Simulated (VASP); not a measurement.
# AlGaAs2 in VASP: a PBE single point

What does VASP give for AlGaAs2 in the database structure, under -4.3 % equal strain in all directions, the cell held fixed? Runs: PBE. The results are then set beside those of the unnamed code for the same cell.

Program: VASP 6.6.1. PAW datasets, plane waves. The values are computed, spin-unpolarised, and not measurements.

## Step 1: The cell

The cell comes from an earlier relaxation with r2SCAN in another program, then strained, with the atoms relaxed again.

The symmetry is R3m (No. 160, trigonal); a = 3.842 Å, c = 18.800 Å in the conventional setting, 20.02 Å³ an atom. Around Al lie 4 As at 2.35 Å; around Ga lie 4 As at 2.35 Å; around As lie 3 Ga at 2.35 Å and 1 Al at 2.35 Å; around As lie 3 Al at 2.35 Å and 1 Ga at 2.35 Å.

As a file:

Space group R3m:H (No. 160). a = 3.842 Å, b = 3.842 Å, c = 18.800 Å, α = 90.00°, β = 90.00°, γ = 120.00°
| atom | site | symmetry | x | y | z |
| --- | --- | --- | --- | --- | --- |
| Al | 3a | 3m | 0.6667 | 0.3333 | 0.3330 |
| Ga | 3a | 3m | 0.3333 | 0.6667 | 0.1668 |
| As | 3a | 3m | 0.0000 | 0.0000 | 0.1249 |
| As | 3a | 3m | 0.3333 | 0.6667 | 0.2919 |

## Step 2: PBE

Input file INCAR:

```
ENCUT = 520.000000
SIGMA = 0.020000
EDIFF = 1.00e-07
GGA = PE
PREC = Accurate
IBRION = -1
ISIF = 2
ISMEAR = -1
NBANDS = 21
NELM = 120
NSW = 0
LASPH = .TRUE.
LCHARG = .FALSE.
LWAVE = .FALSE.
LREAL = .FALSE.
```

Input file KPOINTS:

```
KPOINTS created by Atomic Simulation Environment
0
Gamma
8 8 8
0 0 0
```

Input file KPOINTS_OPT:

```
special points
9
Reciprocal
0.0000000000 0.0000000000 0.0000000000 1
-0.5000000000 -0.5000000000 -0.5000000000 1
-0.5000000000 -0.1875460663 -0.8124539337 1
-0.1875460663 0.1875460663 -0.5000000000 1
0.0000000000 0.0000000000 -0.5000000000 1
0.0000000000 0.3437730332 -0.3437730332 1
-0.3437730332 0.0000000000 -0.6562269668 1
-0.5000000000 0.0000000000 -0.5000000000 1
0.0364580000 -0.4817710000 -0.4817710000 1
```

Input file POSCAR:

```
Al Ga As
 1.0000000000000000
     1.9208875855747385    1.1090249646145849    6.2666680296999999
    -1.9208875855747385    1.1090249646145849    6.2666680296999999
     0.0000000000000000   -2.2180499292291698    6.2666680296999999
 Al  Ga  As
   1   1   2
Cartesian
  0.0000000000000000 -0.0000000000000002 18.7946185115047975
 -0.0000000000000000  0.0000000000000001  9.4025138032084143
 -0.0000000000000000  0.0000000000000000  2.3487297853486608
  0.0000000000000000  0.0000000000000000 11.7541659022972205
```

Potentials: the recommended PBE PAW datasets, 26 valence electrons in the neutral cell.

Run with:

```bash
$ mpirun -np 1 vasp_std
```

Printed to the terminal (iteration lines stand in OSZICAR):

```text
POSCAR found type information on POSCAR AlGaAs
 POSCAR found :  3 types and       4 ions
 LDA part: xc-table for (Slater+PW92), standard interpolation
 POSCAR, INCAR and KPOINTS ok, starting setup
 FFT: planning ... GRIDC
 FFT: planning ... GRID_SOFT
 FFT: planning ... GRID
 WAVECAR not read
 entering main loop
 Start KPOINTS_OPT (optional k-point list driver)
k-point batch [1-9\9]
```

OSZICAR:

```text
N       E                     dE             d eps       ncg     rms          rms(c)
DAV:   1     0.158738047118E+03    0.15874E+03   -0.11417E+04  2798   0.143E+03
DAV:   2    -0.197616107492E+00   -0.15894E+03   -0.15076E+03  3032   0.359E+02
DAV:   3    -0.170064573952E+02   -0.16809E+02   -0.16531E+02  3267   0.904E+01
DAV:   4    -0.174964609465E+02   -0.49000E+00   -0.48930E+00  3412   0.160E+01
DAV:   5    -0.175082525587E+02   -0.11792E-01   -0.11789E-01  3372   0.237E+00    0.493E+00
DAV:   6    -0.171171248479E+02    0.39113E+00   -0.50678E-01  4284   0.108E+01    0.302E+00
DAV:   7    -0.170427159931E+02    0.74409E-01   -0.33913E-01  3274   0.331E+00    0.767E-01
DAV:   8    -0.170439435401E+02   -0.12275E-02   -0.31080E-02  3168   0.190E+00    0.314E-01
DAV:   9    -0.170449235828E+02   -0.98004E-03   -0.30582E-03  3153   0.399E-01    0.824E-02
DAV:  10    -0.170450005693E+02   -0.76986E-04   -0.24242E-04  3799   0.189E-01    0.374E-02
DAV:  11    -0.170451031607E+02   -0.10259E-03   -0.12548E-04  3055   0.745E-02    0.112E-02
DAV:  12    -0.170451085534E+02   -0.53928E-05   -0.73190E-06  3610   0.175E-02    0.765E-03
DAV:  13    -0.170451091782E+02   -0.62476E-06   -0.23715E-06  3065   0.803E-03    0.935E-04
DAV:  14    -0.170451090936E+02    0.84645E-07   -0.95987E-08  2847   0.247E-03
   1 F= -.17045109E+02 E0= -.17045109E+02  d E =-.508407E-12
       N       E                     dE             ncg
DAV:   1     0.361822762284E+04   -0.57444E+04      401
DAV:   2     0.216160932439E+04   -0.14566E+04      417
DAV:   3     0.200391186710E+04   -0.15770E+03      443
DAV:   4     0.199913872098E+04   -0.47731E+01      482
DAV:   5     0.199903424983E+04   -0.10447E+00      449
DAV:   6     0.199902722288E+04   -0.70269E-02      605
DAV:   7     0.199902718086E+04   -0.42025E-04      452
DAV:   8     0.199902717981E+04   -0.10514E-05      581
DAV:   9     0.199902717980E+04   -0.83437E-08      318
```

The lines after F= are the extra pass for the points of KPOINTS_OPT, at fixed density; their E is not a total energy.

From OUTCAR:

```text
k-points           NKPTS =     65   k-points in BZ     NKDIM =     65   number of bands    NBANDS=     21

   NELECT =      26.0000    total number of electrons

   dimension x,y,z NGX =    50 NGY =   50 NGZ =   50
   dimension x,y,z NGXF=   100 NGYF=  100 NGZF=  100

  energy-cutoff  :      520.00
  volume of cell :       80.10
      direct lattice vectors                 reciprocal lattice vectors
     1.920887586  1.109024965  6.266668030     0.260296336  0.150282160  0.053191478
    -1.920887586  1.109024965  6.266668030    -0.260296336  0.150282160  0.053191478
     0.000000000 -2.218049929  6.266668030     0.000000000 -0.300564319  0.053191478

 k-points in reciprocal lattice and weights: KPOINTS created by Atomic Simulation Env
   0.00000000  0.00000000  0.00000000       0.002
   0.12500000  0.00000000  0.00000000       0.012
   0.25000000  0.00000000  0.00000000       0.012
   0.37500000  0.00000000  0.00000000       0.012
   0.50000000  0.00000000  0.00000000       0.006
   0.12500000  0.12500000  0.00000000       0.012
   0.25000000  0.12500000  0.00000000       0.023
   0.37500000  0.12500000  0.00000000       0.023
[... 57 more k-points ...]

 E-fermi :   5.5451

 k-point     1 :       0.0000    0.0000    0.0000
  band No.  band energies     occupation
      1      -9.8122      2.00000
      2      -9.7294      2.00000
      3      -9.7294      2.00000
      4      -9.6352      2.00000
      5      -9.6352      2.00000
      6      -8.0814      2.00000
      7      -6.0932      2.00000
      8      -1.6849      2.00000
      9       3.9239      2.00000
     10       3.9239      2.00000
     11       5.0645      2.00000
     12       5.0856      2.00000
     13       5.0856      2.00000
     14       6.6972      0.00000
     15       7.7603      0.00000
     16       9.1889      0.00000
     17       9.1889      0.00000
     18       9.1986      0.00000
     19       9.7539      0.00000
     20       9.7539      0.00000
     21      12.9596      0.00000

 k-point     2 :       0.1250    0.0000    0.0000
  band No.  band energies     occupation
      1      -9.8126      2.00000
      2      -9.7376      2.00000
      3      -9.7233      2.00000
      4      -9.6387      2.00000
      5      -9.6347      2.00000
      6      -7.8972      2.00000
      7      -5.9794      2.00000
      8      -1.5344      2.00000
      9       2.7485      2.00000
     10       3.6616      2.00000
     11       3.7015      2.00000
     12       4.6570      2.00000
     13       4.7740      2.00000
     14       7.7250      0.00000
     15       8.5345      0.00000
     16       8.9438      0.00000
     17       9.5795      0.00000
     18       9.8015      0.00000
     19       9.9499      0.00000
     20      10.3593      0.00000
     21      13.4044      0.00000

 k-point     3 :       0.2500    0.0000    0.0000
  band No.  band energies     occupation
      1      -9.8235      2.00000
      2      -9.7445      2.00000
      3      -9.7098      2.00000
      4      -9.6466      2.00000
      5      -9.6322      2.00000
      6      -7.3729      2.00000
      7      -5.6938      2.00000
      8      -1.2121      2.00000
      9       1.1481      2.00000
     10       1.7295      2.00000
     11       3.2745      2.00000
     12       3.8912      2.00000
     13       3.9529      2.00000
     14       7.6950      0.00000
     15       8.3072      0.00000
     16       9.3289      0.00000
     17      10.8415      0.00000
     18      10.9332      0.00000
     19      11.3383      0.00000
     20      11.8479      0.00000
     21      12.7669      0.00000

 k-point     4 :       0.3750    0.0000    0.0000
  band No.  band energies     occupation
      1      -9.8433      2.00000
      2      -9.7396      2.00000
      3      -9.6986      2.00000
      4      -9.6539      2.00000
      5      -9.6273      2.00000
      6      -6.6016      2.00000
      7      -5.4817      2.00000
      8      -1.3143      2.00000
      9       0.1221      2.00000
     10       0.7911      2.00000
     11       2.8342      2.00000
     12       2.9637      2.00000
     13       3.2850      2.00000
     14       7.3433      0.00000
     15       7.8528      0.00000
     16       9.8154      0.00000
     17      10.8941      0.00000
     18      11.4171      0.00000
     19      11.7166      0.00000
     20      12.9310      0.00000
     21      12.9800      0.00000

 k-point     5 :       0.5000    0.0000    0.0000
  band No.  band energies     occupation
      1      -9.8524      2.00000
      2      -9.7363      2.00000
      3      -9.6948      2.00000
      4      -9.6566      2.00000
      5      -9.6243      2.00000
      6      -5.9089      2.00000
      7      -5.7118      2.00000
      8      -1.4778      2.00000
      9      -0.6377      2.00000
     10       1.5316      2.00000
     11       1.7838      2.00000
     12       2.8859      2.00000
     13       3.0322      2.00000
     14       7.3020      0.00000
     15       7.5394      0.00000
     16      10.3317      0.00000
     17      10.4102      0.00000
     18      11.5962      0.00000
     19      12.0400      0.00000
     20      12.0926      0.00000
     21      12.7291      0.00000

 k-point     6 :       0.1250    0.1250    0.0000
  band No.  band energies     occupation
      1      -9.8128      2.00000
      2      -9.7377      2.00000
      3      -9.7233      2.00000
      4      -9.6387      2.00000
      5      -9.6347      2.00000
      6      -7.8819      2.00000
      7      -6.0189      2.00000
      8      -1.4666      2.00000
      9       2.8739      2.00000
     10       3.3855      2.00000
     11       3.5904      2.00000
     12       4.8466      2.00000
     13       4.8475      2.00000
     14       7.5909      0.00000
     15       8.3105      0.00000
     16       9.5084      0.00000
     17       9.5479      0.00000
     18       9.5680      0.00000
     19       9.9340      0.00000
     20      10.4927      0.00000
     21      13.2645      0.00000

[... the tables of k-points 7 to 65 left out ...]

  Total        7.7502967      7.7502967      7.7737331      0.0000000     -0.0000000      0.0000000
  in kB      155.0235576    155.0235576    155.4923389      0.0000000     -0.0000000      0.0000000
  external PRESSURE =     155.1798180 kB  Pullay stress =       0.0000000 kB

 POSITION                                       TOTAL-FORCE (eV/Angst)
 -----------------------------------------------------------------------------------
      0.00000      0.00000     18.79462         0.000000      0.000000      0.021809
      0.00000      0.00000      9.40251         0.000000      0.000000     -0.020719
      0.00000      0.00000      2.34873         0.000000     -0.000000     -0.065012
      0.00000      0.00000     11.75417         0.000000     -0.000000      0.063921
 -----------------------------------------------------------------------------------
    total drift:                               -0.000000      0.000000     -0.000291

  FREE ENERGIE OF THE ION-ELECTRON SYSTEM (eV)
  ---------------------------------------------------
  free  energy   TOTEN  =       -17.0451090936 eV

  energy  without entropy=      -17.0451090936  energy(sigma->0) =      -17.04510909
```

Hardware: 1 MPI rank of Intel Xeon Platinum 8488C, shared host.

The levels at the points of KPOINTS_OPT are read from vasprun.xml.

Band energies at the special points (eV, zero at the top of v, the last band that the electrons fill by count):

| point | v−1 | v | c | c+1 |
| --- | --- | --- | --- | --- |
| Γ | 0.00 | 0.00 | 1.61 | 2.67 |
| T | -0.51 | -0.51 | 2.14 | 2.82 |
| H_2 | -2.26 | -2.20 | 2.40 | 2.89 |
| H_0 | -2.26 | -2.20 | 2.40 | 2.89 |
| L | -2.20 | -2.05 | 2.22 | 2.45 |
| S_0 | -2.48 | -2.11 | 2.22 | 3.95 |
| S_2 | -2.48 | -2.11 | 2.22 | 3.95 |

PBE gives an indirect gap of 1.17 eV, from Γ to (0.04, -0.48, -0.48); the least direct gap is 1.61 eV. The pressure is 15.52 GPa, and the largest force is 0.065 eV/Å, on atom 3 (As).

## Step 3: What came out

| level | gap (eV) | pressure (GPa) | largest force (eV/Å) | unnamed code: gap (eV) | unnamed code: pressure (GPa) | unnamed code: force (eV/Å) |
| --- | --- | --- | --- | --- | --- | --- |
| PBE | 1.17 | 15.52 | 0.065 | 1.19 | 15.21 | 0.065 |

**Reading.** Forces up to 0.07 eV/Å (PBE) show atoms off their equilibrium places at that level. The two programs agree on the gap within 0.02 eV. Each program uses its own PAW datasets and cutoff. VASP's cell holds 26 valence electrons and the unnamed code's 46.

Time and hardware: the PBE single point behind this (4 atoms in its input) took 5.3 min on one MPI rank of Intel Xeon Platinum 8488C. The machine was shared with other jobs.
